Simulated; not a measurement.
Donors, acceptors and traps in KCl (Fm-3m)

Plane-wave DFT, PBE, scalar-relativistic PAW potentials, cutoff 420 eV, no spin-orbit coupling; collinear spin where a cell may carry moments. Host KCl (Fm-3m), Kohn–Sham gap 5.05 eV. Supercells of the given numbers of host atoms, atoms relaxed at the host's cell, one site and start each; cells this small leave errors of tenths of an eV. Charged cells carry image-charge and alignment terms; levels count from the valence band top.

| defect | host atoms | levels between neighbouring charges (eV) |
| --- | --- | --- |
| Ca on a K site (a) | 32 | (+1/0) over the conduction bottom, (0/-1) over the conduction bottom |
| Cs on a K site (a) | 32 | (+1/0) under the valence top, (0/-1) over the conduction bottom |
| S on a Cl site (b) | 32 | (+1/0) under the valence top, (0/-1) 2.26 |

Task: Which charge does each defect take with the Fermi level 0.1 eV inside either band edge, and what does it do to the carriers?

Result: A charge q is lowest where E(q) + qE_F is least, so a level marks the Fermi energy at which two charges cost the same; where a level to a lower charge lies under the one before it, the charge between is skipped.
- Ca on a K site (a): +1 near the valence top, +1 near the conduction bottom; donor with its level within 0.2 eV of the conduction band or above it (partly filled band).
- Cs on a K site (a): 0 near the valence top, 0 near the conduction bottom; neutral across this gap.
- S on a Cl site (b): 0 near the valence top, -1 near the conduction bottom; deep acceptor (partly filled band).

Where marked, a charge state leaves a partly filled band, of the host or of a defect level that is degenerate or spread by the small cell, so the level is doubtful. Only the charges computed compete, so others of either sign may be missing and a defect may be amphoteric. A level outside the gap means that the carrier costs less in a host band than on the defect. Shallow levels can't be resolved in cells this small, and a functional that widens the gap moves the band edges away from deep levels, so a level near an edge here may be deep in the real crystal. Semilocal functionals also spread out holes that halides and oxides trap on one or two anions, so an impurity found neutral here can still trap a hole.

Spin-orbit coupling, left out, matters for the members with heavy elements.

Cost: about 34 core-minutes for the runs cited, on Arm Neoverse V1, Arm Neoverse N1 (shared hosts).